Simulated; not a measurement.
**Ge2Mo under changes of volume**

One of the cells (15.041 Å³/atom); the others are scaled copies at fixed shape and fractional positions:

```
Mo Ge
1.0
    -1.66010    1.66010    4.09319
     1.66010   -1.66010    4.09319
     1.66010    1.66010   -4.09319
Mo Ge
1 2
Direct
  0.00000 0.00000 0.00000
  0.33833 0.33833 0.00000
  0.66167 0.66167 0.00000
```

The cell comes from a database or a generator and needn't be the stable form of this composition.

```yaml
Program: an electronic-structure code
Functional: r2SCAN
Potentials_or_basis: all-electron LAPW, scalar-relativistic
Cutoff: 238 eV (chosen from the basis error)
Basis_error_allowed: 0.002 eV/atom
k_mesh: 11 × 11 × 11
Occupations: fermi-dirac, width 0.05 eV
Spin: no spin polarisation
```

| volume (Å³/atom) | energy over the lowest point (meV/atom) | pressure (GPa) | largest force (eV/Å) |
| --- | --- | --- | --- |
| 14.138 | ? | ? | ? |
| 14.439 | 14.16 | 8.0 | 0.136 |
| 14.740 | 3.29 | 3.7 | 0.064 |
| 15.041 | 0.00 | -0.1 | 0.001 |
| 15.341 | 3.48 | -3.5 | 0.062 |
| 15.642 | 12.98 | -6.5 | 0.118 |
| 15.943 | 27.86 | -9.2 | 0.171 |

Task: What does the run at 14.138 Å³/atom give?

Result: Energy over the lowest point 33.54 meV/atom; pressure 12.8 GPa; largest force 0.213 eV/Å.

Worked out: A Birch-Murnaghan fit of order 3 (a polynomial in V^(-2/3)) to the other rows has its minimum at 15.03 Å³/atom with B0 = V·E''(V) = 180 GPa and B' = 4.8 at fixed shape and positions, which overstates the stiffness. It gives 33.57 meV/atom at 14.138 Å³/atom, against the run's 33.54, and -dE/dV = 12.8 GPa, against 12.8.

Energies are extrapolated to zero smearing.

The runs don't all hold the same shells in valence.

Run times: 7 timed runs behind this (r2SCAN single point; inputs of 3 atoms) took 33 to 39 s of wall time each (median 37 s), on 2 threads of Arm Neoverse V1. Launch command: `dft run input.yaml --threads 2 --pin off --max-ram 8192MiB --backend cpu --events-out ev --progress --plain --runs-dir out`. The hosts were shared, so the times are rough. The program was a development build.
